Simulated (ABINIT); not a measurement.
The system is TaC.

```
Ta C
1.0
     0.00000    2.22300    2.22300
     2.22300    0.00000    2.22300
     2.22300    2.22300    0.00000
Ta C
1 1
Direct
  0.00000 0.00000 0.00000
  0.50000 0.50000 0.50000
```

Base run:

```yaml
Program: ABINIT 10.8.3 (patched build)
Functional: r2SCAN
Potentials_or_basis: SG15 NC PBE v1.2
Cutoff: 1306 eV
k_mesh: 10 × 10 × 10
Occupations: fermi-dirac, width 0.05 eV
Spin: no spin polarisation
```

Its results: band gap on the k mesh none (metal or under the smearing width); pressure -6.6 GPa.

After a change of settings the same cell gave: band gap on the k mesh none (metal or under the smearing width); pressure 3.2 GPa. Which change was it?
A. potentials or basis from SG15 NC PBE v1.2 to unnamed-code NC r2SCAN; cutoff from 1306 eV to 1469 eV; valence electrons from 31 to 17
B. potentials or basis from SG15 NC PBE v1.2 to JTH PAW PBE v2.0; cutoff from 1306 eV to 626 eV; valence electrons from 31 to 17
C. potentials or basis from SG15 NC PBE v1.2 to unnamed-code PAW PBE default generated set, frozen core; cutoff from 1306 eV to 490 eV; valence electrons from 31 to 17

C.

Caveats: spin-orbit coupling is left out, which moves the levels of the heavy elements; the potentials were made for another functional, which shifts forces and pressure (some runs); the PAW data sets were made with another functional, which shifts forces and pressure a little (some runs); the atomic spheres overlap (some runs).

Cost: 5 timed runs behind this (r2SCAN band structure; inputs of 2 atoms) took 47 s to 6.1 min of wall time each (median 2.5 min), on 4 MPI ranks of Arm Neoverse V1. Launch command: `mpirun --bind-to none -np 4 abinit run.abi > log 2>&1`. The hosts were shared with other jobs, which can slow a run.
